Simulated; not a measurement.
**GaSb: moving Ga off its site**

GaSb, F-43m, a = 6.118 Å (as given, not relaxed at this level: 2.3 GPa). The program: PBE, PAW, 420 eV, Γ-centred 14×14×14 mesh on 2 atoms, Gaussian smearing 0.15 eV; no spin polarisation.

```xyz
2
Lattice="0.0000 3.0590 3.0590 3.0590 0.0000 3.0590 3.0590 3.0590 0.0000" Properties=species:S:1:pos:R:3 pbc="T T T"
Ga    0.0000    0.0000    0.0000
Sb    4.5885    4.5885    4.5885
```

Atom 1 (Ga) moves by x along the unit vector (0.000, 0.000, 1.000), with its periodic images; all else is held. y is the free energy of the cell over the start, F the force along the path summed over the moved atoms. Symmetry makes y even in x.

| x (Å) | y (meV) | F (eV/Å) |
| --- | --- | --- |
| -0.1000 | ? | ? |
| -0.0500 | 10.10 | 0.40 |
| 0.0000 | 0.00 | 0.00 |
| 0.0125 | 0.63 | -0.10 |
| 0.0250 | 2.52 | -0.20 |
| 0.0375 | 5.68 | -0.30 |
| 0.0625 | 15.77 | -0.50 |
| 0.0750 | 22.69 | -0.60 |
| 0.0875 | 30.86 | -0.70 |

Fit y = c2 x² + c4 x⁴ to the energies of the other rows, give the force constant, and predict energy and force of the missing row.

Least squares on the rows shown. y = 4042.9 x² − 1594.6 x⁴. The force constant is 2 c2 = 8.09 eV/Å², for the cell as given, at 2.3 GPa (for all images moving together, not for a lone atom). With two atoms in a cubic cell this is the optical mode at Γ (in a metal it hangs on mesh and smearing): ω = 521.5 √(2 c2/μ) = 223 cm⁻¹ for μ = 44.34 u. The force −dy/dx at the missing row is 0.80 eV/Å (computed 0.80). At x = -0.1000 the fit asked for gives 40.27 meV. The run gave 40.25 meV, so the fit is 0.02 meV too high, a small miss on the scale of the series. Note that the gap is open there and closed in the run one row down.

Timing: 9 of the runs behind this (PBE single point; inputs of 2 atoms) took 10 to 14 s of wall time each (median 11 s), on one thread of AMD EPYC 9R45 (Zen 5) or Arm Neoverse V1. Launch command: `dft run input.yaml --threads 1 --pin off --max-ram 2560MiB --backend cpu --events-out ev --progress --plain --runs-dir out`. The hosts were shared, so the times are rough. The program was a development build.
